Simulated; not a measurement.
# Si at several levels of theory

One geometry, relaxed with PBE, and single points on it; plane waves with PAW potentials, scalar-relativistic unless the row names spin-orbit coupling. No spin polarisation. Meshes are on the primitive cell of 4 atoms. Gaps are the least over mesh and band path; pressure is positive in compression. Smearing is Gaussian, 0.01 eV. Stresses of the hybrids are converged loosely, to a few tenths of a GPa.

Space group I4/mmm (No. 139). a = 6.692 Å, b = 6.692 Å, c = 3.861 Å, α = 90.00°, β = 90.00°, γ = 90.00°
```csv
atom,site,symmetry,x,y,z
Si,8h,m.2m,0.6786,0.6786,0.5000
```

```tsv
level	cutoff (eV)	k mesh	gap (eV)	pressure (GPa)	rough cost with bands (core-min)
HSE06	420	6×6×6	0.81	-1.4	21
```

Task: What does PBE0 give on the same cell?

Result:
| level | cutoff (eV) | k mesh | gap (eV) | pressure (GPa) | rough cost with bands (core-min) |
| --- | --- | --- | --- | --- | --- |
| PBE0 | 420 | 6×6×6 | 1.43 | -1.6 | 21 |

This form isn't the element's structure at ambient conditions.

Hardware used for the timed runs behind this: 2 threads of Intel Xeon Platinum 8488C (Sapphire Rapids). The hosts were shared, and the program was a development build.
